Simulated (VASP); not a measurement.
The system is SrHfO3.

```
Sr Hf O
1.0
     4.09471    0.00000    0.00000
     0.00000    4.09471    0.00000
     0.00000    0.00000    4.09471
Sr Hf O
1 1 3
Direct
  0.50000 0.50000 0.50000
  0.00000 0.00000 0.00000
  0.00000 0.50000 0.00000
  0.00000 0.00000 0.50000
  0.50000 0.00000 0.00000
```

The cell comes from a database or a generator and needn't be the stable form of this composition.

Base run:

- Program: VASP 6.6.1
- Functional: TB-mBJ
- Potentials or basis: VASP PAW PBE potentials, release 64 (Sr_sv, Hf_pv, O)
- Cutoff: 520 eV
- k mesh: 6 × 6 × 6
- Occupations: gaussian, width 0.02 eV
- Spin: no spin polarisation

Its results: band gap on the k mesh 5.28 eV, indirect (least direct gap 5.69 eV).

Q: The run is repeated on the same cell with these changes: functional from TB-mBJ to r2SCAN. What comes out?

A: Band gap on the k mesh 4.35 eV, indirect (least direct gap 4.67 eV).

Caveats: spin-orbit coupling is left out, which moves the levels of the heavy elements.

Wall time of the runs with 5 atoms in the input: TB-mBJ band structure, 4.2 min; r2SCAN band structure, 4.3 min. They ran on one MPI rank of Intel Xeon Platinum 8488C (Sapphire Rapids). Launch command: `mpirun -np 1 vasp_std > vasp.out`. Each time covers all that its run computed. The hosts were shared, so the times are rough.
